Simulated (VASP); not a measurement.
Set up this calculation in VASP 6.6.1, as the native input.

```yaml
Task: relaxation of cell and atoms
Functional: LDA
Potentials_or_basis: VASP PAW LDA potentials, release 64 (Hg, S)
Cutoff: 600 eV
k_mesh: 9 × 9 × 3
Occupations: gaussian, width 0.03 eV
Spin: no spin polarisation
Further_INCAR_settings: ALGO = Normal; EDIFF = 1e-06; IBRION = 2; EDIFFG = -0.01; NSW = 90; ISIF = 3
```

The structure of HgS lies in POSCAR:

```
HgS
1.0
    4.1450000000      0.0000000000      0.0000000000
   -2.0725000000      3.5896752987      0.0000000000
    0.0000000000      0.0000000000      9.4960000000
Hg S
3 3
Direct
    0.7198000000      0.0000000000      0.6666666667
    0.0000000000      0.7198000000      0.3333333333
    0.2802000000      0.2802000000      0.0000000000
    0.4889000000      0.0000000000      0.1666666667
    0.0000000000      0.4889000000      0.8333333333
    0.5111000000      0.5111000000      0.5000000000
```

Measurements of this composition are mostly on another form, of space group No. 152.

The input as run:

INCAR

```
PREC = Accurate ; ENCUT = 600
EDIFF = 1E-6 ; ISMEAR = 0
SIGMA = 0.03 ; LREAL = False
LASPH = True ; NELM = 80
ALGO = Normal ; ISIF = 3
LWAVE = False ; LCHARG = False
IBRION = 2 ; NSW = 90
EDIFFG = -0.01 ; KPAR = 2
```

KPOINTS

```
regular mesh
0
Gamma
  9 9 3
```

Potentials or basis: VASP PAW LDA potentials, release 64 (Hg, S).

Run with:

```console
$ cat potpaw_LDA.64/Hg/POTCAR potpaw_LDA.64/S/POTCAR > POTCAR
$ mpirun -np 2 vasp_std > vasp.out
```

It gave:

```yaml
Relaxed_volume: 21.88 Å³/atom
Relaxed_cell: a = 4.039 Å, b = 4.039 Å, c = 9.293 Å, α = 90.00°, β = 90.00°, γ = 120.00°
Space_group_after_relaxing_to_0.05_Å: P3_221 (No. 154)
Energy_gained_by_relaxing: 12.8 meV/atom
Ionic_steps: 26
Pressure_after_relaxing: -0.1 GPa
Largest_force_after_relaxing: 0.009 eV/Å
Band_gap_on_the_k_mesh: 0.87 eV, indirect (least direct gap 0.92 eV)
```

Caveat: spin-orbit coupling is left out, which moves the levels of the heavy elements; an odd mesh through Γ misses points on the zone boundary, where band edges often lie.

It took 8 min on 2 MPI ranks on Intel(R) Xeon(R) 6975P-C (Granite Rapids), with other jobs on the host, peak memory 0.35 GiB a rank.
